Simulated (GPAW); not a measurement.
Crystal: KBr.

```
Br K
1.0
     0.00000    3.30000    3.30000
     3.30000    0.00000    3.30000
     3.30000    3.30000    0.00000
Br K
1 1
Direct
  0.50000 0.50000 0.50000
  0.00000 0.00000 0.00000
```

* Program: GPAW 26.7.0
* Task: relaxation of cell and atoms
* Functional: PBEsol
* Dispersion: D3(BJ)
* Potentials or basis: PAW data sets generated in the run's folder for this functional
* Cutoff: 600 eV
* Basis: pw
* k mesh: 7 × 7 × 7
* Occupations: fermi-dirac, width 0.05 eV
* Spin: no spin polarisation

At the start: pressure -1.3 GPa; volume 35.94 Å³/atom.

Problem. How do energy, volume and symmetry change on relaxing?

Solution. Over 4 steps the energy falls by 12.8 meV/atom and the volume is 33.02 Å³/atom (-8.1 %); space group Fm-3m (No. 225, to 0.05 Å).

Step by step:
| step | energy change (eV) | largest force (eV/Å) | pressure (GPa) | volume (Å³) |
| --- | --- | --- | --- | --- |
| 1 | 0.0000 | 0.0000 | -1.29 | 71.87 |
| 2 | -0.0034 | 0.0000 | -1.22 | 71.43 |
| 3 | -0.0250 | 0.0000 | 0.22 | 65.18 |
| 4 | -0.0255 | 0.0000 | -0.03 | 66.03 |

Final structure:
```
Br K
1.0
     0.00000    3.20808    3.20808
     3.20808    0.00000    3.20808
     3.20808    3.20808    0.00000
Br K
1 1
Direct
  0.50000 0.50000 0.50000
  0.00000 0.00000 0.00000
```

Caveat: the real-space grid changes only in steps as the cell moves.

Time and hardware: the PBEsol+D3(BJ) cell relaxation behind this (2 atoms in its input) needed 60 s on one thread of Arm Neoverse V1. The host was shared with other jobs.
